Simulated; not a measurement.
A plane-wave DFT run (scalar-relativistic PAW potentials unless the input names others): input and command.

```yaml
crystal:
  lattice:
    - [3.2403848331, 0.0, 0.0]
    - [0.0, 7.4949178991, 0.0]
    - [0.0, 0.0, 25.0755493467]
  atoms:
    - { symbol: P, position: [0.0, 0.5586931436, 0.2990961393] }
    - { symbol: P, position: [0.5, 0.1648028052, 0.3105359015] }
    - { symbol: Nb, position: [0.5, 0.824779664, 0.3181912778] }
    - { symbol: Nb, position: [0.0, 0.3213691987, 0.3740457263] }
    - { symbol: P, position: [0.0, 0.9813460574, 0.3817011026] }
    - { symbol: P, position: [0.5, 0.5874557191, 0.3931408648] }
    - { symbol: P, position: [0.5, 0.2740760978, 0.4529776373] }
    - { symbol: P, position: [0.0, 0.8801857595, 0.4644173995] }
    - { symbol: Nb, position: [0.0, 0.5401626182, 0.4720727757] }
    - { symbol: Nb, position: [0.5, 0.0367521529, 0.5279272243] }
    - { symbol: P, position: [0.5, 0.6967290117, 0.5355826005] }
    - { symbol: P, position: [0.0, 0.3028386733, 0.5470223627] }
    - { symbol: P, position: [0.0, 0.9894590521, 0.6068591352] }
    - { symbol: P, position: [0.5, 0.5955687137, 0.6182988974] }
    - { symbol: Nb, position: [0.5, 0.2555455724, 0.6259542737] }
    - { symbol: Nb, position: [0.0, 0.7521351072, 0.6818087222] }
    - { symbol: P, position: [0.0, 0.4121119659, 0.6894640985] }
    - { symbol: P, position: [0.5, 0.0182216275, 0.7009038607] }
basis:
  ecutwfc: 420
kpoints:
  mp_grid: { grid: [11, 5, 1] }
hamiltonian:
  xc: pbesol
scf:
  max_iter: 60
output:
  forces: true
  eigenvalues: true
  stress: true
efield:
  axis: 3
  dipole_correction: true
  ramp_width: 0.04
```

```bash
dft run input.yaml --threads 2 --pin off --max-ram 5120MiB --backend cpu --events-out ev --progress --plain --runs-dir out
```

Problem. What will the program do with this input?

Solution. The program refuses it, because of no occupation method (scf.occupations: {"method": "gaussian", "width": 0.1} → not typed). With the sound run's settings it is accepted.

Abridged log:
```
Error: YAML parse error: `scf.occupations.method` is required: fixed only where the cell keeps a band gap throughout the run, explicit beside scf.occupations.values (under evaluate: without them), else a smearing such as fermi_dirac (scf.occupations.width is optional; its entry in the input reference gives the default)
```